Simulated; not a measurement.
# AlH3: field gradients as cell or settings change

More tests of how the quadrupolar parameters of AlH3 respond to changes of cell, atoms or settings. The cell is an entry of the Crystallography Open Database (COD). Its positions were relaxed in an earlier run. Planned: a check of total_charge with dispersion; atom 7 (H) moved by 0.15 Å; atom 21 (H) moved by 0.10 Å.

Computed with an electronic-structure code (DFT, PBE, plane-wave PAW, default files, scalar-relativistic, as far as a step names no other, unless a step's input says otherwise).

1 further run of the same task is left out (set aside as unsound or not needed).

## (1) The starting structure

The structure is orthorhombic, space group Pnnm (No. 58). Conventional cell: a = 5.381 Å, b = 7.356 Å, c = 5.775 Å, α = 90.00°, β = 90.00°, γ = 90.00°. Around Al (site symmetry 2/m) lie 6 H at 1.72 to 1.74 Å. Al (site symmetry m) has 6 H at 1.68 to 1.76 Å as nearest neighbours. H (site symmetry 2/m) is surrounded by 2 Al at 1.68 Å. H (site symmetry 1) is surrounded by 2 Al at 1.72 to 1.73 Å. Around H (site symmetry m) lie 2 Al at 1.72 to 1.76 Å. H (site symmetry m) has 2 Al at 1.70 to 1.74 Å as nearest neighbours.

As a file:

```xyz
24
Lattice="5.3806 0.0000 0.0000 0.0000 7.3555 0.0000 0.0000 0.0000 5.7751" Properties=species:S:1:pos:R:3 pbc="T T T"
Al    0.0000    0.0000    2.8875
Al    2.6903    3.6778    0.0000
Al    4.2448    0.6362    0.0000
Al    1.1358    6.7194    0.0000
Al    1.5545    3.0416    2.8875
Al    3.8261    4.3139    2.8875
H     0.0000    3.6778    2.8875
H     2.6903    0.0000    0.0000
H     4.2860    0.6334    1.7255
H     1.0946    6.7221    1.7255
H     1.5957    3.0444    1.1621
H     3.7849    4.3112    1.1621
H     1.0946    6.7221    4.0496
H     4.2860    0.6334    4.0496
H     3.7849    4.3112    4.6130
H     1.5957    3.0444    4.6130
H     0.5430    1.0253    0.0000
H     4.8377    6.3302    0.0000
H     3.2333    2.6525    2.8875
H     2.1473    4.7031    2.8875
H     3.6521    2.2250    0.0000
H     1.7286    5.1305    0.0000
H     0.9618    1.4527    2.8875
H     4.4189    5.9028    2.8875
```

The earlier run gave: gap on the mesh 3.27 eV, largest force 0.023 eV/Å, pressure 1.2 GPa.

Site by site (atoms counted from 1):

| site | atoms | first shell | V_zz (10²¹ V/m²) | η | C_Q (MHz) |
| --- | --- | --- | --- | --- | --- |
| Al1 | 1, 2 | 6 H at 1.72–1.74 Å | 0.95 | 0.06 | 3.36 (²⁷Al) |
| Al3 | 3, 4, 5, 6 | 6 H at 1.68–1.76 Å | -0.75 | 0.70 | -2.67 (²⁷Al) |
| H7 | 7, 8 | 2 Al at 1.68 Å, angle 180° | 1.70 | 0.00 | 0.118 (²H) |
| H9 | 9, 10, 11, 12, … | 2 Al at 1.72–1.73 Å, angle 134°; also 1 Al at 3.09 Å | 1.17 | 0.23 | 0.081 (²H) |
| H17 | 17, 18, 19, 20 | 2 Al at 1.72–1.76 Å, angle 97°; also 2 Al at 3.11 Å | -0.61 | 0.80 | -0.042 (²H) |
| H21 | 21, 22, 23, 24 | 2 Al at 1.70–1.74 Å, angle 167° | 1.48 | 0.02 | 0.102 (²H) |

V_zz is the principal component of the electric field gradient with the largest magnitude, η = (V_xx − V_yy)/V_zz and C_Q = eQV_zz/h. Nuclear quadrupole moments: year-2017 set (Pyykkö).

## (2) Trying other settings (total_charge = 1, hamiltonian.dispersion = d4)

File input.yaml:

```yaml
crystal:
  lattice:
    - [5.38062, 0.0, 0.0]
    - [0.0, 7.35553, 0.0]
    - [0.0, 0.0, 5.77509]
  atoms:
    - { symbol: Al, position: [0.0, 0.0, 0.5] }
    - { symbol: Al, position: [0.5, 0.5, 0.0] }
    - { symbol: Al, position: [0.7889083061, 0.0864860659, 0.0] }
    - { symbol: Al, position: [0.2110916939, 0.9135139341, 0.0] }
    - { symbol: Al, position: [0.2889083061, 0.4135139341, 0.5] }
    - { symbol: Al, position: [0.7110916939, 0.5864860659, 0.5] }
    - { symbol: H, position: [0.0, 0.5, 0.5] }
    - { symbol: H, position: [0.5, 0.0, 0.0] }
    - { symbol: H, position: [0.7965613289, 0.0861128075, 0.2987747659] }
    - { symbol: H, position: [0.2034386711, 0.9138871925, 0.2987747659] }
    - { symbol: H, position: [0.2965613289, 0.4138871925, 0.2012252341] }
    - { symbol: H, position: [0.7034386711, 0.5861128075, 0.2012252341] }
    - { symbol: H, position: [0.2034386711, 0.9138871925, 0.7012252341] }
    - { symbol: H, position: [0.7965613289, 0.0861128075, 0.7012252341] }
    - { symbol: H, position: [0.7034386711, 0.5861128075, 0.7987747659] }
    - { symbol: H, position: [0.2965613289, 0.4138871925, 0.7987747659] }
    - { symbol: H, position: [0.1009119588, 0.1393929536, 0.0] }
    - { symbol: H, position: [0.8990880412, 0.8606070464, 0.0] }
    - { symbol: H, position: [0.6009119588, 0.3606070464, 0.5] }
    - { symbol: H, position: [0.3990880412, 0.6393929536, 0.5] }
    - { symbol: H, position: [0.6787451005, 0.3024986582, 0.0] }
    - { symbol: H, position: [0.3212548995, 0.6975013418, 0.0] }
    - { symbol: H, position: [0.1787451005, 0.1975013418, 0.5] }
    - { symbol: H, position: [0.8212548995, 0.8024986582, 0.5] }
kpoints:
  mp_grid: { grid: [4, 3, 4] }
scf:
  occupations: { method: fermi_dirac, width: 0.02 }
hamiltonian:
  xc: pbe
  pseudopotentials: { kind: paw }
  dispersion: d4
output:
  forces: true
  stress: true
  populations: true
  efg:
    quadrupole_moments_barn: { Al: 0.1466, H: 0.00285783 }
    contact_densities: true
  write_density: true
  write_potential: true
  elf: true
  volumetric_format: npy
total_charge: 1
```

Started as:

```
> dft run input.yaml --threads 1 --pin off --max-ram 3072MiB --backend cpu --events-out ev --progress --plain --runs-dir out
```

The log of the run:

```text
Warning: RAYON_NUM_THREADS=1 ignored (pool sized by the plan → 1); use --threads N
Engine: dft, aarch64-unknown-linux-gnu
Pseudopotentials: kind: paw
Pseudopotential: Al, paw, valence charge 3, recommended cutoff 420 eV (normal), Al.paw
Pseudopotential: H, paw, valence charge 1, recommended cutoff 420 eV (normal), H.paw
Functional definition: PBE
  parameter kappa = 0.804
  parameter beta = 0.06672455060314922
  exchange = pbe_x(kappa = kappa, mu = beta*pi^2/3)
  correlation = pbe_c(beta = beta)
Crystal: 24 atoms, lattice volume = 228.563 Å³
Basis set: ecut = 420 eV, 4455 PW (Γ), exchange–correlation on 72×100×80 points (8 copies of the dense FFT grid, shifted against one another)
Bands: 42, of which v1, the nominal top of the filled ones, is band 18 counted from 1 (17 counted from 0)
Symmetry: 8 space group operations
Space group: Pnnm (ITA 58), of the structure as read, at distance tolerance 6.1e-5 Å
k-points: 18 of 48
Non-local potential: Al, projectors of the file, l = 0: 2, l = 1: 2, l = 2: 1
Non-local potential: H, projectors of the file, l = 0: 2, l = 1: 1
PAW form: soft (Blöchl's): semilocal exchange-correlation on the pseudo side does not see the compensation charge
PAW one-centre angular grid: Al, 110 points (default); XC on 64 Gauss nodes
PAW one-centre angular grid: H, 110 points (default); XC on 64 Gauss nodes
Initial density: superposition of atomic densities (neutral atoms scaled as one to the charged cell's electrons: chi_scale 0, normalization atom), corrected by the library's trained network
Initial wavefunctions: pseudopotential atomic-orbital guess
Functional: x = pbe(κ = 0.804, μ = 0.2195149727645171), c = pbe(β = 0.06672455060314922)
SCF iter   1: F=—  HF=-3513.057103 eV  |F-HF|=—  |Δ(HF+E_count)|=         —  Δρ=4.91e-3  dr2=8.93e-2  ethr=1.77e-3  ⟨swp⟩=6.2  Hψ=3865  notcnv=0  defer=165
preconditioner: auto → Resta (q_TF=auto, 1.996 Å⁻¹)  ε∞=2.7  [insulator: Δε(μ)=0.058 eV  Ē_g=11.127 eV  σ=0.020 eV  W_gap=0.57  n_scr=28 (ndim 8)  ℏωp=14.5 eV  f_vac=0.005  D(μ)=4.76/eV (n_scr^D=28)  ε∞_Penn≈2.7]
SCF iter   2: F=—  HF=-3513.037508 eV  |F-HF|=—  |Δ(HF+E_count)|=   1.96e-2  Δρ=2.34e-3  dr2=2.26e-2  ethr=2.55e-4  ⟨swp⟩=1.5  Hψ=923  notcnv=0  defer=267
preconditioner: auto → Kerker (q_TF=auto, 1.996 Å⁻¹)  [metal: Δε(μ)=0.023 eV  Ē_g=11.123 eV  σ=0.020 eV  W_gap=0.28  n_scr=28 (ndim 8)  ℏωp=14.5 eV  f_vac=0.006  D(μ)=6.32/eV (n_scr^D=38)]
SCF iter   3: F=—  HF=-3513.031547 eV  |F-HF|=—  |Δ(HF+E_count)|=   5.96e-3  Δρ=3.28e-4  dr2=4.29e-4  ethr=6.45e-5  ⟨swp⟩=2.0  Hψ=873  notcnv=0  defer=317
SCF iter   4: F=—  HF=-3513.031741 eV  |F-HF|=—  |Δ(HF+E_count)|=   1.94e-4  Δρ=1.69e-4  dr2=9.63e-5  ethr=1.23e-6  ⟨swp⟩=2.5  Hψ=756  notcnv=0  defer=317
SCF iter   5: F=—  HF=-3513.031941 eV  |F-HF|=—  |Δ(HF+E_count)|=   1.99e-4  Δρ=5.52e-5  dr2=1.14e-5  ethr=2.75e-7  ⟨swp⟩=2.6  Hψ=765  notcnv=0  defer=317
SCF iter   6: F=—  HF=-3513.031947 eV  |F-HF|=—  |Δ(HF+E_count)|=   5.74e-6  Δρ=1.12e-5  dr2=7.46e-7  ethr=3.27e-8  ⟨swp⟩=2.7  Hψ=780  notcnv=0  defer=317
SCF iter   7: F=-3513.031948 eV  HF=-3513.031948 eV  |F-HF|=2.73e-8  |Δ(HF+E_count)|=   1.02e-6  Δρ=3.63e-6  dr2=5.89e-8  ethr=2.86e-10  ⟨swp⟩=17.9  Hψ=6378  notcnv=0
SCF 1 converged in 7 iterations: F = -3513.031948 eV  dr2 = 5.89e-8
SCF converged after 7 iterations
Free energy (F): -3513.031948 eV
Harris-Foulkes:  -3513.031948 eV  (|F-HF|=2.73e-8)
Internal energy: -3513.023718 eV  (E = F + TS)
E sigma→0 (E₀):  -3513.027833 eV
Entropy (-TS):   -0.008229 eV (-0.343 meV/atom)
Fermi energy:    0.094267 eV
--- Per-component energies (eV) ---
  E_band       = -106.256179
  E_kinetic    = 384.947521
  E_local      = -378.955190  (includes V_loc(G=0)·N_el)
  E_nonlocal   = 84.541843
  E_hartree    = 105.351996
  E_xc         = -393.680038
  E_vxc        = -374.055453  (∫ρ·V_xc dr)
  E_paw        = -2813.255305  (= ΣΔE_a)
  E_vpaw       = -33.415468  (= ΣTr[D̂ρ^β])
  E_aug_tail   = -0.022874  (compensation charges beyond the density's cutoff)
  E_ewald      = -499.938853
  E_disp       = -2.012819  (pairwise vdW)
  E_smearing   = -0.008229  (= −TS)
  E_closure    = 0.000000  (closes the sum)
  E_deformation_potential = 8.977871  (in the stress; not in F)
  Σ components = -3513.031948   (vs F -3513.031948, Δ=0.00e0)
--- Forces (eV/Å), atoms counted from 1 ---
  atom   1  Al     0.00000000     0.00000000     0.00000000
  atom   2  Al     0.00000000     0.00000000     0.00000000
  atom   3  Al    -0.05221326     0.19734399     0.00000000
  atom   4  Al     0.05221326    -0.19734399     0.00000000
  atom   5  Al    -0.05221326    -0.19734399     0.00000000
  atom   6  Al     0.05221326     0.19734399     0.00000000
  atom   7  H     -0.00000000     0.00000000     0.00000000
  atom   8  H      0.00000000    -0.00000000     0.00000000
  atom   9  H     -0.04609889     0.07396428     0.00196462
  atom  10  H      0.04609889    -0.07396428     0.00196462
  atom  11  H     -0.04609889    -0.07396428    -0.00196462
  atom  12  H      0.04609889     0.07396428    -0.00196462
  atom  13  H      0.04609889    -0.07396428    -0.00196462
  atom  14  H     -0.04609889     0.07396428    -0.00196462
  atom  15  H      0.04609889     0.07396428     0.00196462
  atom  16  H     -0.04609889    -0.07396428     0.00196462
  atom  17  H      0.12125258     0.09155108     0.00000000
  atom  18  H     -0.12125258    -0.09155108     0.00000000
  atom  19  H      0.12125258    -0.09155108     0.00000000
  atom  20  H     -0.12125258     0.09155108     0.00000000
  atom  21  H     -0.02005136     0.06602012     0.00000000
  atom  22  H      0.02005136    -0.06602012     0.00000000
  atom  23  H     -0.02005136    -0.06602012     0.00000000
  atom  24  H      0.02005136     0.06602012     0.00000000
  max |Σ_I F_I| component: 5.55e-17 eV/Å
--- Stress (GPa, compression-positive) ---
        2.862037       0.000000       0.000000
        0.000000       1.897171       0.000000
        0.000000       0.000000       1.818755
  P = ⅓ Tr σ = 2.1927 GPa (21.927 kbar)
--- PAW observables at the nuclei: V_zz in 10²¹ V/m², potentials from the cell's mean, atoms counted from 1 ---
  atom   1  Al V_zz =    +0.959137   η = 0.0887   by run symmetry: allowed   C_q = +3.3999 MHz
            electrostatic potential = -1222.447985 V   contact ρ = 10081.535038 e/Å³
  atom   2  Al V_zz =    +0.959137   η = 0.0887   by run symmetry: allowed   C_q = +3.3999 MHz
            electrostatic potential = -1222.447985 V   contact ρ = 10081.535038 e/Å³
  atom   3  Al V_zz =    -0.587100   η = 0.4750   by run symmetry: allowed   C_q = -2.0811 MHz
            electrostatic potential = -1222.673655 V   contact ρ = 10081.347688 e/Å³
  atom   4  Al V_zz =    -0.587100   η = 0.4750   by run symmetry: allowed   C_q = -2.0811 MHz
            electrostatic potential = -1222.673655 V   contact ρ = 10081.347688 e/Å³
  atom   5  Al V_zz =    -0.587100   η = 0.4750   by run symmetry: allowed   C_q = -2.0811 MHz
            electrostatic potential = -1222.673655 V   contact ρ = 10081.347688 e/Å³
  atom   6  Al V_zz =    -0.587100   η = 0.4750   by run symmetry: allowed   C_q = -2.0811 MHz
            electrostatic potential = -1222.673655 V   contact ρ = 10081.347688 e/Å³
  atom   7  H  V_zz =    +1.744269   η = 0.0094   by run symmetry: allowed   C_q = +0.1205 MHz
            electrostatic potential = -37.276980 V   contact ρ = 3.099055 e/Å³
  atom   8  H  V_zz =    +1.744269   η = 0.0094   by run symmetry: allowed   C_q = +0.1205 MHz
            electrostatic potential = -37.276980 V   contact ρ = 3.099055 e/Å³
  atom   9  H  V_zz =    +1.189955   η = 0.2359   by run symmetry: allowed   C_q = +0.0822 MHz
            electrostatic potential = -37.692067 V   contact ρ = 3.030305 e/Å³
  atom  10  H  V_zz =    +1.189955   η = 0.2359   by run symmetry: allowed   C_q = +0.0822 MHz
            electrostatic potential = -37.692067 V   contact ρ = 3.030305 e/Å³
  atom  11  H  V_zz =    +1.189955   η = 0.2359   by run symmetry: allowed   C_q = +0.0822 MHz
            electrostatic potential = -37.692067 V   contact ρ = 3.030305 e/Å³
  atom  12  H  V_zz =    +1.189955   η = 0.2359   by run symmetry: allowed   C_q = +0.0822 MHz
            electrostatic potential = -37.692067 V   contact ρ = 3.030305 e/Å³
  atom  13  H  V_zz =    +1.189955   η = 0.2359   by run symmetry: allowed   C_q = +0.0822 MHz
            electrostatic potential = -37.692067 V   contact ρ = 3.030305 e/Å³
  atom  14  H  V_zz =    +1.189955   η = 0.2359   by run symmetry: allowed   C_q = +0.0822 MHz
            electrostatic potential = -37.692067 V   contact ρ = 3.030305 e/Å³
  atom  15  H  V_zz =    +1.189955   η = 0.2359   by run symmetry: allowed   C_q = +0.0822 MHz
            electrostatic potential = -37.692067 V   contact ρ = 3.030305 e/Å³
  atom  16  H  V_zz =    +1.189955   η = 0.2359   by run symmetry: allowed   C_q = +0.0822 MHz
            electrostatic potential = -37.692067 V   contact ρ = 3.030305 e/Å³
  atom  17  H  V_zz =    -0.608502   η = 0.8296   by run symmetry: allowed   C_q = -0.0420 MHz
            electrostatic potential = -37.331808 V   contact ρ = 2.924915 e/Å³
  atom  18  H  V_zz =    -0.608502   η = 0.8296   by run symmetry: allowed   C_q = -0.0420 MHz
            electrostatic potential = -37.331808 V   contact ρ = 2.924915 e/Å³
  atom  19  H  V_zz =    -0.608502   η = 0.8296   by run symmetry: allowed   C_q = -0.0420 MHz
            electrostatic potential = -37.331808 V   contact ρ = 2.924915 e/Å³
  atom  20  H  V_zz =    -0.608502   η = 0.8296   by run symmetry: allowed   C_q = -0.0420 MHz
            electrostatic potential = -37.331808 V   contact ρ = 2.924915 e/Å³
  atom  21  H  V_zz =    +1.502411   η = 0.0151   by run symmetry: allowed   C_q = +0.1038 MHz
            electrostatic potential = -37.647137 V   contact ρ = 3.050454 e/Å³
  atom  22  H  V_zz =    +1.502411   η = 0.0151   by run symmetry: allowed   C_q = +0.1038 MHz
            electrostatic potential = -37.647137 V   contact ρ = 3.050454 e/Å³
  atom  23  H  V_zz =    +1.502411   η = 0.0151   by run symmetry: allowed   C_q = +0.1038 MHz
            electrostatic potential = -37.647137 V   contact ρ = 3.050454 e/Å³
  atom  24  H  V_zz =    +1.502411   η = 0.0151   by run symmetry: allowed   C_q = +0.1038 MHz
            electrostatic potential = -37.647137 V   contact ρ = 3.050454 e/Å³
--- Band table (eV; the first three rows and the last of 18) ---
  k-point 0: bands = ["-8.1885", "-6.9982", "-4.8186", "-4.6688", "-4.1642", "-3.5381", "-3.2833", "-2.9340", "-2.8091", "-2.7226", "-2.1984", "-1.9904", "-1.2092", "-1.1081", "-1.0810", "-0.9972", "-0.8432", "0.0599", "4.2227", "4.2413", "4.8742", "6.0349", "6.0610", "6.2298", "6.4216", "6.6278", "7.3454", "8.3803", "8.4033", "8.5352", "8.5767", "8.6537", "8.7328", "10.0242", "10.1843", "10.3330", "10.5084", "10.6860", "11.1649", "11.1948", "11.2937", "11.4174"]
  k-point 1: bands = ["-7.9571", "-6.9019", "-5.6643", "-4.5766", "-4.4809", "-4.0317", "-3.0832", "-2.7657", "-2.5442", "-2.2625", "-1.9814", "-1.6937", "-1.6392", "-1.2241", "-1.0522", "-0.8495", "-0.4508", "0.0060", "4.4540", "4.6837", "4.7730", "5.2267", "5.7651", "6.7699", "6.9491", "7.3393", "7.3807", "7.8938", "7.9065", "8.0499", "8.6138", "8.8926", "8.8952", "9.2071", "9.4582", "9.7546", "10.2152", "10.4508", "10.7082", "10.7663", "11.2255", "11.3439"]
  k-point 2: bands = ["-7.3259", "-7.3259", "-5.6446", "-5.6446", "-4.0514", "-4.0514", "-2.8918", "-2.8918", "-2.8092", "-2.8092", "-1.4697", "-1.4697", "-1.1107", "-1.1107", "-0.5911", "-0.5911", "-0.4773", "-0.4773", "4.3734", "4.3734", "5.6946", "5.6946", "5.9522", "5.9522", "6.9703", "6.9703", "7.3638", "7.3638", "8.0206", "8.0206", "8.6140", "8.6140", "9.0007", "9.0007", "9.7628", "9.7628", "9.7963", "9.7963", "10.3950", "10.3950", "12.1193", "12.1193"]
  k-point 17: bands = ["-6.5866", "-6.5866", "-5.9922", "-5.9922", "-5.1641", "-5.1641", "-3.3873", "-3.3873", "-2.3520", "-2.3520", "-1.8414", "-1.8414", "-0.5990", "-0.5990", "-0.3783", "-0.3783", "0.3234", "0.3234", "4.5981", "4.5981", "5.7904", "5.7904", "6.4148", "6.4148", "6.8765", "6.8765", "6.9294", "6.9294", "8.0429", "8.0429", "8.1893", "8.1893", "8.6000", "8.6000", "9.6245", "9.6245", "10.5777", "10.5777", "11.1458", "11.1458", "11.3887", "11.3887"]
--- Löwdin populations: 24 sites ---
  site symbol       q [e]
     0     Al      2.2002
     1     Al      2.2002
     2     Al      2.2474
     3     Al      2.2474
     4     Al      2.2474
     5     Al      2.2474
     6      H      1.2072
     7      H      1.2072
     8      H      1.1828
     9      H      1.1828
    10      H      1.1828
    11      H      1.1828
    12      H      1.1828
    13      H      1.1828
    14      H      1.1828
    15      H      1.1828
    16      H      1.1197
    17      H      1.1197
    18      H      1.1197
    19      H      1.1197
    20      H      1.2071
    21      H      1.2071
    22      H      1.2071
    23      H      1.2071
  spilling = 0.012169 (of n_electrons = 35.000000)
```

It took 20 s on 1 thread of an Arm CPU, shared host; peak memory 0.47 GiB.

At the end: no gap over 0.1 eV on the mesh, largest force 0.204 eV/Å, pressure 2.2 GPa. The extra charge sits in the bands of this small cell, so the Fermi level lies in a band.

What changed since step 1 (V_zz in 10²¹ V/m²):

```
site          atoms  V_zz, PBE relaxed  V_zz, new settings  η, PBE relaxed  η, new settings
 Al1           1, 2               0.95                0.96            0.06             0.09
 Al3     3, 4, 5, …              -0.75               -0.59            0.70             0.48
  H7           7, 8               1.70                1.74            0.00             0.01
  H9   9, 10, 11, …               1.17                1.19            0.23             0.24
 H17  17, 18, 19, …              -0.61               -0.61            0.80             0.83
 H21  21, 22, 23, …               1.48                1.50            0.02             0.02
```

The sizes of the gradients above 0.15 moved by 1.8 % in the median, 22 % at the site that moves most (small gradients counted from 0.15; Al3, -0.75 to -0.59). An added dispersion term adds to energy, forces and stress but leaves the density alone.

Density in a lattice plane of the grid's cell (edges 5.38 and 7.36 Å, at 0.000 of the third edge), which holds Al and H.

Ten even steps from '0' (0.01 e/Å³) to '9' (1.89 e/Å³):
```
110000123421001222
210000011100001365
210000000000001386
100011110000000122
000123421000000000
000026941000000000
000013431000000000
000001111000000000
000000000000000000
000000000000000000
000000000000000000
000000000011110000
000000000013431000
000000000014962000
000000000012432100
122100000001111000
268310000000000001
256310000111000001
122210012432100001
111100125952100111
```
Columns run along the first of these edges and rows up along the second, over one cell in 18 and 20 even steps from the bottom left corner. Atoms in the plane (fractional): Al at (0.50, 0.50), Al at (0.79, 0.09), Al at (0.21, 0.91), H at (0.50, 0.00), H at (0.10, 0.14), H at (0.90, 0.86), H at (0.68, 0.30), H at (0.32, 0.70).

ELF in the same plane.

Ten even steps from '0' (0.00) to '9' (1.00):
```
740000699998537999
981000167885249999
982002332221049999
962389974100028999
522699999400001588
002899999510000001
003899999521110000
001368997212221000
000013320001221000
000011100100111000
000012210002331000
000012221279986310
000001112599999830
010000001599999820
588510000499999622
999982000147998326
999994012223320028
999994258876100018
799973589999600004
455412799999721455
```
Columns run along the first of these edges and rows up along the second, over one cell in 18 and 20 even steps from the bottom left corner. Atoms in the plane (fractional): Al at (0.50, 0.50), Al at (0.79, 0.09), Al at (0.21, 0.91), H at (0.50, 0.00), H at (0.10, 0.14), H at (0.90, 0.86), H at (0.68, 0.30), H at (0.32, 0.70).

Both are smooth fields of the valence electrons: close to the nuclei they are not physical.

Maxima of ELF outside the ion cores: 1.00 at H.

(Part 1 of 3 ends here.)
